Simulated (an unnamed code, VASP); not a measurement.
**CaSe: VASP beside the unnamed code**

```
Ca Se
1.0
     0.04125    3.30000    3.30000
     3.30000    0.04125    3.30000
     3.34125    3.34125    0.00000
Ca Se
1 1
Direct
  0.00000 0.00000 0.00000
  0.75000 0.75000 0.75000
```

Change from the starting cell: strain +0.0250 x Voigt [0, 0, 0, 0, 0, 1], atoms carried along.

Alike in both runs: task single point; functional PBE; k mesh 6 × 6 × 6; occupations gaussian, width 0.05 eV; no spin polarisation.

```csv
,VASP,unnamed code
version,VASP 6.6.1,unnamed code
potentials or method,"VASP PAW PBE potentials, release 64 (Ca_sv, Se)","scalar-relativistic, plane waves, PAW"
plane-wave cutoff (eV),520,420
valence electrons in the cell,16,26
```

VASP gave:

```
gap on the k mesh at the Fermi level (eV)       : 3.12
least direct gap on the mesh (eV)               : 3.21
pressure (GPa)                                  : 0.0
largest component of the traceless stress (GPa) : 0.65
rms of the force components (eV/Å)              : 0.074
```

Question: Which values does the unnamed code return?

Answer: gap on the k mesh at the Fermi level (eV): 3.13; least direct gap on the mesh (eV): 3.21; pressure (GPa): -0.1; largest component of the traceless stress (GPa): 0.64; rms of the force components (eV/Å): 0.073.

Atom by atom the forces differ by 0.001 eV/Å (rms over components). The functional is the same, so the differences come from potentials, cutoffs and numerics. The two sets of potentials don't hold the same shells in valence.

A k mesh can miss the band edges.

How long it took:

|  | VASP | unnamed code |
| --- | --- | --- |
| wall time | not given | 7.7 s |
| run on | 1 core | 1 thread |
| processor | Intel Xeon Platinum 8259CL (Skylake/Cascade Lake) | not recorded |
| launch command | `mpirun -np 1 vasp_std > vasp.out` | `dft run input.yaml --threads 1 --pin off --max-ram 1228MiB --backend cpu --events-out ev --progress --plain --runs-dir out` |

Each run was timed once on a host shared with other jobs, which can slow it. A time includes anything else that the run computed. The unnamed code was a development build. These times show the scale of the cost.
